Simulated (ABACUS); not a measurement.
Crystal: NaHg2.

```xyz
3
Lattice="5.0290 0.0000 0.0000 -2.5145 4.3552 0.0000 0.0000 0.0000 3.2304" Properties=species:S:1:pos:R:3 pbc="T T T"
Hg    2.5145    1.4517    1.6152
Hg    0.0000    2.9035    1.6152
Na    0.0000    0.0000    0.0000
```

| Quantity | Value |
| --- | --- |
| Program | ABACUS 3.10.1 |
| Task | single point |
| Functional | PBE |
| Potentials or basis | PseudoDojo NC SR 0.4.1 PBE standard |
| Cutoff | 1211 eV |
| Density cutoff | 4844 eV |
| Basis | plane waves |
| k mesh | 6 × 6 × 8 |
| Occupations | fermi-dirac, width 0.05 eV |
| Spin | no spin polarisation |

On this cell: pressure 2.6 GPa; largest force under 0.003 eV/Å; band gap on the k mesh none (metal or under the smearing width).

The same run follows on a disturbed copy (atoms moved at random, drawn with an rms of 0.05 Å):

```xyz
3
Lattice="5.0290 0.0000 0.0000 -2.5145 4.3552 0.0000 0.0000 0.0000 3.2304" Properties=species:S:1:pos:R:3 pbc="T T T"
Hg    2.5676    1.5055    1.6969
Hg    0.0128    2.9166    1.5661
Na   -0.0176    0.0441    0.0193
```

Question: What does the disturbed cell give?

Answer: The energy (extrapolated to zero smearing) moves by +2.7 meV/atom; pressure 2.7 GPa; largest force 0.273 eV/Å; band gap on the k mesh none (metal or under the smearing width).

Forces in eV/Å, atoms in the order of the input:
```
Hg  -0.223 -0.157  0.009
Hg   0.149  0.177 -0.005
Na   0.074 -0.020 -0.004
```

Stress tensor (GPa, compression positive):
```
 3.42  0.36 -0.03
 0.36  2.74 -0.03
-0.03 -0.03  1.92
```

Of two timed runs behind this (PBE single point; inputs of 3 atoms), the shorter needed 16 s of wall time and the longer 57 s, on 4 MPI ranks of AMD EPYC 9R45 (Zen 5). Launch command: `OMP_NUM_THREADS=1 mpirun -np 4 abacus > log`. The hosts were shared, so the times are rough.
